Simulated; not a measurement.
MnAu:

```xyz
2
Lattice="3.2078 0.0000 0.0000 0.0000 3.2078 0.0000 0.0000 0.0000 3.2078" Properties=species:S:1:pos:R:3 pbc="T T T"
Au    0.0000    0.0000    0.0000
Mn    1.6039    1.6039    1.6039
```

The cell comes from a database or a generator and needn't be the stable form of this composition.

Alike in all runs: program unnamed; functional PBEsol; potentials or basis built-in PAW; cutoff 420 eV (not typed: the program's choice for these potentials); k mesh 8 × 8 × 8; occupations fermi-dirac, width 0.05 eV.

The same cell was started in several ways:

| start | free energy over the lowest (meV/atom) | net moment (μB) | site or absolute moments (μB) | gap |
| --- | --- | --- | --- | --- |
| collinear spin, ferromagnetic start of up to 5.5 μB | 0.0 | 4.06 | Au +0.08; Mn +3.88 | none (metal or under the smearing width) |
| no spin polarisation | 756.8 | - | - | none (metal or under the smearing width) |
| collinear spin, random start of up to 3.63 μB | 0.0 | 4.06 | Au +0.08; Mn +3.88 | none (metal or under the smearing width) |
| collinear spin, ferromagnetic start of up to 4 μB | 0.0 | 4.06 | Au +0.08; Mn +3.88 | none (metal or under the smearing width) |

Allowing spin polarisation gains 757 meV/atom. A still lower state may exist.

Run times: 4 timed runs behind this (PBEsol single point; inputs of 2 atoms) needed 1.2 to 3.9 s of wall time each, on 2 threads of Arm Neoverse V1. Launch command: `dft run input.yaml --threads 2 --pin off --max-ram 5632MiB --backend cpu --events-out ev --progress --plain --runs-dir out`. The hosts were shared with other jobs. The program was a development build.
